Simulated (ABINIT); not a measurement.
A run of ABINIT 10.8.3 (patched build) is set up as follows.

Contents of run.abi:

```
# Pseudopotentials
pp_dirpath "./"
pseudos "Si.upf, C.upf"

# Structure
acell 3*1.0 Angstrom
rprim
     0.0000000000     2.1790000000     2.1790000000
     2.1790000000     0.0000000000     2.1790000000
     2.1790000000     2.1790000000     0.0000000000
ntypat 2
znucl 14 6
natom 2
typat 1 2
xcart
     0.0000000000     0.0000000000     0.0000000000
     6.1765698383     6.1765698383     6.1765698383

# Plane-wave basis
ecut 1006.821291 eV

# k points
kptopt 1
ngkpt 8 8 8
nshiftk 1
shiftk 0.0 0.0 0.0

# Exchange and correlation
ixc 7

# Bands and occupations
nband 8
occopt 3
tsmear 0.00183747

# SCF cycle
nstep 100
tolvrs 1.0e-10

# Output
iomode 3
prtwf 0
prtden 0
prteig 0
prtebands 0
```

Potentials or basis: PseudoDojo NC SR LDA v0.4.1 standard.

Command:

```console
$ abinit run.abi > log 2>&1
```

**Question.** Predict the pressure.

**Answer.** -5.2 GPa.

**Question.** Predict the band gap on the k mesh.

**Answer.** 1.33 eV, indirect (least direct gap 4.53 eV).

**The experiment to reproduce.**

“Insight into the structural, elastic and electronic properties of a new orthorhombic 6O-SiC polytype”, 2020, pmc:7200658 quotes, for a bulk crystal of SiC: band gap 2.4 eV (indirect).

Against the measured gap of SiC, 2.4 eV (indirect; quoted in “Insight into the structural, elastic and electronic properties of a new orthorhombic 6O-SiC polytype”, 2020, pmc:7200658), the calculated 1.33 eV is off by -1.07 eV. The value is that of LDA on a finite k mesh, which can miss the band edges, without temperature or zero-point motion. Semilocal functionals fall short of measured gaps as a rule.

Timing: the LDA single point behind this (2 atoms in its input) needed 9.4 s (wall time) on one thread of Arm Neoverse V1. The host was shared with other jobs.
